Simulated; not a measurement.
# TiNiO3, settings compared

Run with:

```bash
dft run input.yaml --threads 1 --pin off --max-ram 2560MiB --backend cpu --events-out ev --progress --plain --runs-dir out
```

Input:

```yaml
crystal:
  lattice:
    - [2.32443, -4.453789, 0.0]
    - [0.0, 2.83345, -4.148589]
    - [3.104697, 4.453789, 0.0]
  atoms:
    - { symbol: O, position: [0.53, 0.785, 0.67] }
    - { symbol: O, position: [0.215, 0.075, 0.67] }
    - { symbol: O, position: [0.925, 0.47, 0.67] }
    - { symbol: O, position: [0.47, 0.215, 0.33] }
    - { symbol: O, position: [0.785, 0.925, 0.33] }
    - { symbol: O, position: [0.075, 0.53, 0.33] }
    - { symbol: Ti, position: [0.142, 0.858, 0.426] }
    - { symbol: Ti, position: [0.858, 0.142, 0.574] }
    - { symbol: Ni, position: [0.352, 0.648, 0.056] }
    - { symbol: Ni, position: [0.648, 0.352, 0.944] }
  symmetry: { tolerance: 0.0003 }
kpoints:
  mp_grid: { grid: [4, 4, 4], shift: [0, 0, 0] }
magnetization:
  spin_polarized: false
scf:
  occupations: { method: fermi_dirac, width: 0.0548 }
hamiltonian:
  pseudopotentials: { kind: paw }
  xc: r2scan
basis:
  ecutwfc: 500
output:
  forces: true
  stress: true
  eigenvalues: true
```

Origin of the cell: a database entry, scaled a little.

Output of this run (shortened):

```
SCF iter   1: F=—  HF=-20110.615829 eV  Δρ=2.09e-2  dr2=3.90e-1  dr2_τ=6.67e-1  defer=12
SCF iter   2: F=—  HF=-20110.961793 eV  Δρ=1.65e-2  dr2=2.40e-1  dr2_τ=3.62e-2  defer=22
SCF iter   3: F=—  HF=-20110.913000 eV  Δρ=6.25e-3  dr2=3.13e-2  dr2_τ=6.64e-4  defer=22
SCF iter   4: F=—  HF=-20110.910044 eV  Δρ=2.47e-3  dr2=8.19e-3  dr2_τ=1.31e-4  defer=22
SCF iter   5: F=—  HF=-20110.910246 eV  Δρ=3.35e-3  dr2=7.81e-3  dr2_τ=6.27e-5  defer=22
SCF iter   6: F=—  HF=-20110.909196 eV  Δρ=5.53e-4  dr2=1.77e-4  dr2_τ=2.31e-5  defer=22
SCF iter   7: F=—  HF=-20110.909197 eV  Δρ=2.50e-4  dr2=5.29e-5  dr2_τ=2.20e-6  defer=22
SCF iter   8: F=—  HF=-20110.909202 eV  Δρ=2.21e-5  dr2=1.18e-7  dr2_τ=3.31e-8  defer=22
SCF iter   9: F=-20110.909203 eV  HF=-20110.909203 eV  Δρ=6.29e-6  dr2=2.77e-8  dr2_τ=1.64e-9
SCF 1 converged in 9 iterations: F = -20110.909203 eV  dr2 = 2.77e-8
SCF converged after 9 iterations
Free energy (F): -20110.909203 eV
Harris-Foulkes:  -20110.909203 eV  (|F-HF|=1.84e-8)
Internal energy: -20110.822379 eV  (E = F + TS)
E sigma→0 (E₀):  -20110.865791 eV
Entropy (-TS):   -0.086824 eV (-8.682 meV/atom)
Fermi energy:    11.054651 eV
--- Per-component energies (eV) ---
  E_band       = -1201.837274
  E_kinetic    = 2186.328287
  E_local      = -12163.061938  (includes V_loc(G=0)·N_el)
  E_nonlocal   = 1598.166318
  E_hartree    = 4982.371471
  E_xc         = -784.145169
  E_vxc        = -1132.032334  (∫ρ·V_xc dr)
  E_paw        = -6377.834365  (= ΣΔE_a)
  E_vpaw       = -1730.579297  (= ΣTr[D̂ρ^β])
  E_aug_tail   = 0.006479  (compensation charges beyond the density's cutoff)
  E_vtau       = 74.586608  (kinetic-family band-sum trace: ∫τ·v_τ [+ j·A + Jᵃ·Aᵃ] dr)
  E_ewald      = -9551.354763
  E_core_change = -1.298697  (= ΣΔE_core)
  E_smearing   = -0.086824  (= −TS)
  Σ components = -20110.909203   (vs F -20110.909203, Δ=0.00e0)
--- Forces (eV/Å), atoms counted from 1 ---
  atom   1  O      4.859094     2.014014     4.589446
[… 4 lines left out …]
  atom   6  O     -4.430917    -5.306142    -0.970507
  atom   7  Ti    -0.938758    -0.489937    -0.334623
  atom   8  Ti     0.938758     0.489937     0.334623
  atom   9  Ni     0.341654     0.178309     0.121784
  atom  10  Ni    -0.341654    -0.178309    -0.121784
  max |Σ_I F_I| component: 2.94e-15 eV/Å
--- Stress (GPa, compression-positive) ---
       22.466520      -4.382134      -2.992921
       -4.382094      28.575977      -1.562073
       -2.992979      -1.561962      29.796152
  P = ⅓ Tr σ = 26.9462 GPa (269.462 kbar)
```

The same input was run again with these changes:

1. `scf.algorithm` default → density_mixing
2. `scf.eigensolver.kind` default → davidson; `scf.initial_density.chi_scale` default → 0.3
3. `scf.occupations.width` 0.0548 → default; `scf.occupations.method` fermi_dirac → tetrahedron; `scf.n_extra_bands` default → 16; `scf.convergence.dr2_threshold` default → 1.0e-09
4. `scf.occupations.method` fermi_dirac → gaussian; `scf.occupations.width` 0.0548 → 0.025; `kpoints.mp_grid.grid` [4, 4, 4] → [6, 6, 6]; `crystal.symmetry` { tolerance: 0.0003 } → { detect: false }

| run | end | SCF iterations | P (GPa) | max force component (eV/Å) | moment (μB) | ΔE(σ→0) (meV/atom) |
| --- | --- | --- | --- | --- | --- | --- |
| base | converged | 9 | 26.95 | 6.887 | – | 0 |
| 1 | converged | 9 | 26.95 | 6.887 | – | 0.00 |
| 2 | converged | 15 | 26.95 | 6.887 | – | 0.00 |
| 3 | converged | 12 | 26.78 | 6.877 | – | -0.75 |
| 4 | converged | 9 | 26.85 | 6.879 | – | -0.64 |

Energies are compared only where functional, datasets, charge and starting cell are the same.

Caveats of the base run: no spin polarisation, so a magnetic state may lie lower; the database entry stands far from equilibrium and may be faulty; the k mesh is coarse if the cell is a metal.

Run 3: forces and stress under tetrahedra may miss the slope of the energy.

The base run ran for 12 s of wall time on 1 CPU thread(s) of a shared host, from the program's own first density.
